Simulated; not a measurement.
# C: experiment and calculation

**Experimental background.**

“The phonon dispersion of graphite by inelastic x-ray scattering”, 2007, arxiv:0705.2418 reports, for a bulk crystal of C: lattice constant a 2.463 Å; lattice constant c 6.711 Å.

How close the calculation comes is told below.

Level of theory: DFT PBE, scalar-relativistic, plane waves, PAW.

Plane waves to 420 eV, a k mesh through Γ of 18×18×6 on the computed 4-atom cell and Gaussian smearing (0.10 eV); no spin polarisation.

Relaxed structure, symmetry kept:

```
C
1.0
     2.46653    0.00000    0.00000
    -1.23327    2.13608    0.00000
     0.00000    0.00000    8.51285
C
4
Cartesian
  0.0000 0.0000 0.0213
  0.0000 0.0000 4.2777
  0.0000 1.4241 0.0213
  1.2333 0.7120 4.2777
```

```json
{
  "Space group": "P6_3/mmc (No. 194)",
  "Volume per atom": "11.21 Å³",
  "Formation energy from the elements' standard states (uncorrected)": "+0.001 eV/atom",
  "Kohn–Sham band gap": "zero, with almost no states at the Fermi level",
  "Density of states at the Fermi level": "0.00 states/eV per cell (so small that it hangs on the mesh: a semimetal, or crossings between mesh points)",
  "Löwdin character within 0.5 eV of the Fermi level": "C 2p 99 %"
}
```

Each cell of C holds layers, and where no dispersion correction was added their binding is poorly described.

Measured lattice constant a of C: 2.463 Å (the paper above). This calculation gives 2.467 Å (+0.1 %). 2 values of this kind are on record in papers (2.463 to 2.464 Å); this one was drawn at random among those near their median. A measured lattice constant c of C is 6.711 Å (quoted in the paper above); the calculated 8.513 Å misses it by +26.8 %. So large a difference can come from the functional (as between layers that it hardly binds), but also from another choice of axes, another phase or a misread value. 2 values of this kind are on record in papers (6.711 to 6.712 Å); this one was drawn at random among those near their median. The calculation is for 0 K without zero-point motion.

Timing: 7 of the runs behind this (inputs of 4 atoms) took 2.5 to 39 s of wall time each (median 29 s), on one thread of Arm Neoverse V1 (where recorded). Of these: PBE cell relaxation, 11 s; PBE fixed-volume relaxation (4 runs), 22 to 33 s each; PBE single point, 39 s. Launch command of the longest: `dft run input.yaml --threads 1 --pin off --max-ram 2560MiB --backend cpu --events-out ev --progress --plain --runs-dir out`. Each time covers all that its run computed. Some hosts were shared with other jobs. The program was a development build.
